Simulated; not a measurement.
Debugging a relaxation of the ions of RbGe, space group Fm-3m (the DFT code, driven from Python).

`rbge.py`:
```python
"""Ionic relaxation of RbGe."""

import dft as az
from ase import Atoms
from ase.io import write
from ase.neighborlist import neighbor_list
import numpy as np
from pymatgen.core import Lattice, Structure
from pymatgen.core import Structure
from pymatgen.io.ase import AseAtomsAdaptor
from scipy.ndimage import map_coordinates

ECUT = 450
SMEARING_WIDTH = 0.1
KMESH = (4, 4, 4)
XC = "pbesol"

pmg_structure = Structure(
    Lattice([(0.0, 3.593072, 3.593072), (3.593072, 0.0, 3.593072), (3.593072, 3.593072, 0.0)]),
    ["Rb", "Ge"],
    [
        (0.0, 0.0, 0.0),
        (0.5, 0.5, 0.5),
    ],
)
crystal = az.Crystal.from_ase(AseAtomsAdaptor.get_atoms(pmg_structure))
# push one atom off its site

calc = (
    crystal.move(0, to=(-0.0208735, 0.06262051, -0.0208735)).fix(1).calculation()
    .basis(ECUT)
    .occupations(az.OccupationsMethod.FERMI_DIRAC, width=SMEARING_WIDTH)
    .kpoints(mesh=KMESH)
    .functional(XC)
    .relax(max_steps=30, fix_cell=["lengths"])
    .density()
)
steps = []


def collect(event):
    if event["event"] == "relax_step":
        steps.append(event["data"])


outcome = calc.session().plan().execute(on_event=collect)
rep = outcome.report
print("step   energy (eV)     max comp. (eV/A)  SCF")
for s in steps:
    print(f"{s['step']:4d} {s['lagrangian_ev']:15.5f} {s['allowed_force_max_ev_ang']:12.4f} {s['n_scf']:5d}")

first, last = steps[0], steps[-1]
symbols = [site.symbol for site in outcome.lattice.sites]
print(f"energy gained {first['lagrangian_ev'] - last['lagrangian_ev']:.4f} eV in {len(steps) - 1} steps")

final = Atoms(symbols, positions=last["positions_ang"], cell=outcome.lattice.cell_ang, pbc=True)
i, j, d = neighbor_list("ijd", final, 4.5)
print("neighbours within 1.15 times the shortest distance of each atom (A)")
for atom in range(len(final)):
    near = [m for m in np.argsort(d) if i[m] == atom]
    shell = [m for m in near if d[m] < 1.15 * d[near[0]]]
    print(f"{symbols[atom]}{atom} ({len(shell)}):", ", ".join(f"{symbols[j[m]]} {d[m]:.3f}" for m in shell))

print("atom   start x y z (A)              end x y z (A)")
for symbol, a, b in zip(symbols, first["positions_ang"], last["positions_ang"]):
    print(f"{symbol:3s}", " ".join(f"{v:8.4f}" for v in a), "  ", " ".join(f"{v:8.4f}" for v in b))

moved = np.linalg.norm(np.array(last["positions_ang"]) - np.array(first["positions_ang"]), axis=1)
print("displacement by atom (A):", " ".join(f"{s}:{d:.3f}" for s, d in zip(symbols, moved)))

relaxed = Atoms(symbols, positions=[site.position_ang for site in outcome.lattice.sites], cell=outcome.lattice.cell_ang, pbc=True)
write("relaxed.cif", relaxed, format="cif")

for key in ("converged", "n_iterations", "n_electrons", "n_kpoints", "n_pw", "n_symmetry_ops", "free_energy_ev", "fermi_energy_ev"):
    print(f"{key:18s} {rep[key]}")

final = Structure(outcome.lattice.cell_ang, [s.symbol for s in outcome.lattice.sites], [s.position_frac for s in outcome.lattice.sites])
# the grid holds the pseudo-density, which differs from the true one inside the cores
rho = outcome.density()
total = sum(channel.density_e_per_ang3 for channel in rho.channels[:2])
grid_cell = np.asarray(rho.fft_grid_basis) @ outcome.lattice.cell_ang
partner = min(final.get_neighbors(final[0], 5.0), key=lambda n: n.nn_distance)
line = np.linspace(final[0].coords, partner.coords, 13)
points = (line @ np.linalg.inv(grid_cell)) * rho.dims
values = map_coordinates(total, points.T, order=3, mode="grid-wrap")
print(f"from {final[0].specie} to {partner.specie}, {partner.nn_distance:.3f} A")
for t, value in zip(np.linspace(0, partner.nn_distance, 13), values):
    print(f"{t:7.3f} A  {value:9.4f} e/A^3")

image = Atoms([s.symbol for s in outcome.lattice.sites], positions=[s.position_ang for s in outcome.lattice.sites], cell=outcome.lattice.cell_ang, pbc=True)
write("final.extxyz", image)
```

`python rbge.py` gives:
```text
Traceback (most recent call last):
  File "rbge.py", line 35, in <module>
    .relax(max_steps=30, fix_cell=["lengths"])
     ~~~~~^^^^^^^^^^^^^^^^^^^^^^^^^^^^^^^^^^^^
  ...
dft.errors.InputError: .relax(fix_cell[0]='lengths'): not one of a, b, c, alpha, beta, gamma, b/a, c/a, c/b, volume, angles, shape  [relax.cell.fix[]]
```
(Library frames cut from the traceback.)

Find the fault and give the corrected script.

The fault: unknown cell word. The change:

```diff
--- before
+++ after
@@ -34,3 +34,3 @@
     .functional(XC)
-    .relax(max_steps=30, fix_cell=["lengths"])
+    .relax(max_steps=30)
     .density()
```

The mended script runs so:

Running `python rbge.py` prints:
```text
step   energy (eV)     max comp. (eV/A)  SCF
   1     -7468.65641       0.1496     6
   2     -7468.67526       0.1003     6
   3     -7468.69020       0.0092     7
   4     -7468.69020       0.0092     2
   5     -7468.69032       0.0000     5
energy gained 0.0339 eV in 4 steps
neighbours within 1.15 times the shortest distance of each atom (A)
Rb0 (6): Ge 3.593, Ge 3.593, Ge 3.593, Ge 3.593, Ge 3.593, Ge 3.593
Ge1 (6): Rb 3.593, Rb 3.593, Rb 3.593, Rb 3.593, Rb 3.593, Rb 3.593
atom   start x y z (A)              end x y z (A)
Rb    0.1500  -0.1500   0.1500     -0.0001   0.0001  -0.0001
Ge    3.5931   3.5931   3.5931      3.5931   3.5931   3.5931
displacement by atom (A): Rb:0.260 Ge:0.000
converged          True
n_iterations       5
n_electrons        23.0
n_kpoints          13
n_pw               1989
n_symmetry_ops     6
free_energy_ev     -7468.690324428813
fermi_energy_ev    3.010609843797866
from Rb to Ge, 3.593 A
  0.000 A     0.8745 e/A^3
  0.299 A     1.7771 e/A^3
  0.599 A     1.9778 e/A^3
  0.898 A     0.9029 e/A^3
  1.198 A     0.2537 e/A^3
  1.497 A     0.0815 e/A^3
  1.797 A     0.0622 e/A^3
  2.096 A     0.0999 e/A^3
  2.395 A     0.2076 e/A^3
  2.695 A     0.4938 e/A^3
  2.994 A     2.1810 e/A^3
  3.294 A    20.4401 e/A^3
  3.593 A    56.6484 e/A^3
```

`final.extxyz`, as written:
```text
2
Lattice="0.0 3.593072 3.593072 3.593072 0.0 3.593072 3.593072 3.593072 0.0" Properties=species:S:1:pos:R:3 pbc="T T T"
Rb      -0.00006314       0.00006314      -0.00006314
Ge       3.59307200       3.59307200       3.59307200
```

File `relaxed.cif` afterwards:
```cif
data_image0
_chemical_formula_structural       RbGe
_chemical_formula_sum              "Rb1 Ge1"
_cell_length_a       5.081371152983021
_cell_length_b       5.081371152983021
_cell_length_c       5.081371152983021
_cell_angle_alpha    59.99999999999999
_cell_angle_beta     59.99999999999999
_cell_angle_gamma    59.99999999999999

_space_group_name_H-M_alt    "P 1"
_space_group_IT_number       1

loop_
  _space_group_symop_operation_xyz
  'x, y, z'

loop_
  _atom_site_type_symbol
  _atom_site_label
  _atom_site_symmetry_multiplicity
  _atom_site_fract_x
  _atom_site_fract_y
  _atom_site_fract_z
  _atom_site_occupancy
  Rb  Rb1       1.0  8.786911168857598e-06  0.9999736392664931  8.786911168857115e-06  1.0000
  Ge  Ge1       1.0  0.49999999999999983  0.5  0.4999999999999999  1.0000
```

Total energies depend on the potentials; only differences at equal settings carry meaning. A total without «per atom» is that of the cell as typed. For a metal this k-point mesh is coarse: on a finer one energies can move by several to tens of meV an atom and pressures by half a GPa or more, differences at one mesh by less. An absolute Fermi energy rests on an arbitrary zero of the periodic potential and has no direct meaning. Energies along a relaxation are free energies. A last row that repeats the one before re-solves the same geometry more tightly. Densities and potentials on the grid are those of the valence electrons, and inside the cores they hang on the potentials used. The structure comes from a database of computed cells and needn't be a stable or known phase. Hardware and time: 6 s on 1 thread of Intel(R) Xeon(R) Platinum 8488C (Sapphire Rapids), with other jobs on the host, peak memory 0.5 GiB.

(Lines on the test bed's own set-up are left out of the output.)
